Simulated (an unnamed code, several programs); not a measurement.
PNO (Cc) from a database of computed structures, relaxed with r2SCAN in the unnamed code (plane waves, PAW): space group Cc (No. 9), monoclinic; a = 6.554 Å, b = 6.571 Å, c = 4.619 Å, β = 130.8° in the conventional setting, 12.55 Å³ an atom. P is surrounded by 2 N at 1.56 Å and 2 O at 1.60 Å; N is surrounded by 2 P at 1.56 Å; O is surrounded by 2 P at 1.60 Å. The cell was then scaled with its shape and fractional coordinates held, which makes it stiffer than a relaxed compression. (Simulation; spin polarisation is off.)

| V (Å³/atom) | E (meV/atom) |
| --- | --- |
| 11.795 | 33.16 |
| 12.171 | 7.87 |
| 12.548 | 0.00 |
| 13.300 | 26.50 |

Problem. Pass a cubic E = c₀ + c₁u + c₂u² + c₃u³, with u = V − 12.454 Å³, through these points.

Solution. c₀ = 0.46, c₁ = -10.007, c₂ = 54.897, c₃ = -7.9054 (meV and Å³).

Problem. Where is the minimum, and what bulk modulus follows?

Solution. dE/du = 0 at u = +0.093, so V₀ = 12.55 Å³. B = V₀ d²E/dV² = 12.55 × (2c₂ + 6c₃u) = 12.55 × 105.382 = 1322 meV/Å³, and 1 meV/Å³ is 0.16022 GPa: 212 GPa. A third-order Birch-Murnaghan fit to all five points gives 12.55 Å³ and 210 GPa.

Problem. Predict the energy and the pressure at the withheld volume, 12.924 Å³.

Solution. With u = +0.470: E ≈ 7.06 meV and P = −dE/dV ≈ -5.83 GPa. The run gives 6.96 meV and, from its stress, -5.79 GPa.

Timing: 5 of the runs behind this (r2SCAN single point; inputs of 6 atoms) took 11 to 12 s of wall time each (median 12 s), on 2 threads of Arm Neoverse V2. Launch command: `dft run input.yaml --threads 2 --pin off --max-ram 3686MiB --backend cpu --events-out ev --progress --plain --runs-dir out`. The hosts were shared with other jobs. The unnamed code was a development build.
